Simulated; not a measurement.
## EuN

```
Eu N
1.0
     0.00000    2.53470    2.53470
     2.53470    0.00000    2.53470
     2.53470    2.53470    0.00000
Eu N
1 1
Cartesian
  0.0000 0.0000 0.0000
  2.5347 2.5347 2.5347
```

Atoms are numbered in the order listed.

Structure from Materials Project entry mp-20340 (possibly hypothetical), not relaxed further.

Where the f shell is localised, expect the real compound to differ from this run without U.

The magnetic state is the one reached from the start moments; no search over orders was made, so it needn't be the ground state.

No spin–orbit coupling, which matters for the heavy atoms here.

Methods: DFT, PBE, all-electron LAPW, scalar-relativistic; DFT, PBE, PAW with the program's default frozen-core files, scalar-relativistic.

For LAPW: a Γ-centred 11×11×11 k mesh, Fermi–Dirac smearing of 0.08 eV, basis error target 0.5 meV/atom, spin-polarised from start moments Eu1 7, N2 -1 μB. PAW takes a cutoff of 420 eV at this cell. The runs share mesh, smearing and spin set-up. Values come from LAPW unless marked.

```yaml
Band_gap: "none: bands cross the Fermi level, a metal"
Pressure_at_this_cell: -1.65 GPa
Moments_in_the_spheres: Eu1 6.32, N2 -0.39 μB
Density_of_states_at_the_Fermi_level_0.2_eV_bin: 2.54 states/eV per cell
Volume_per_atom: 109.9 bohr³
```

Problem. Give the computed value. Bader charges (from the PAW run).

Solution. Eu1 +1.62, N2 -1.62 e.

Problem. Give the computed value. Moment of the cell.

Solution. 6.00 μB.

Problem. Give the computed value. Löwdin charges (with 0.04 e of the cell spilling out of the atomic basis, so their sizes and signs hang on that basis).

Solution. Eu1 0.54, N2 -0.50 e.

Cost: of two timed runs behind this (inputs of 2 atoms), the shorter needed 17 s of wall time and the longer 52 s, on one thread (processor not recorded). The program was a development build.
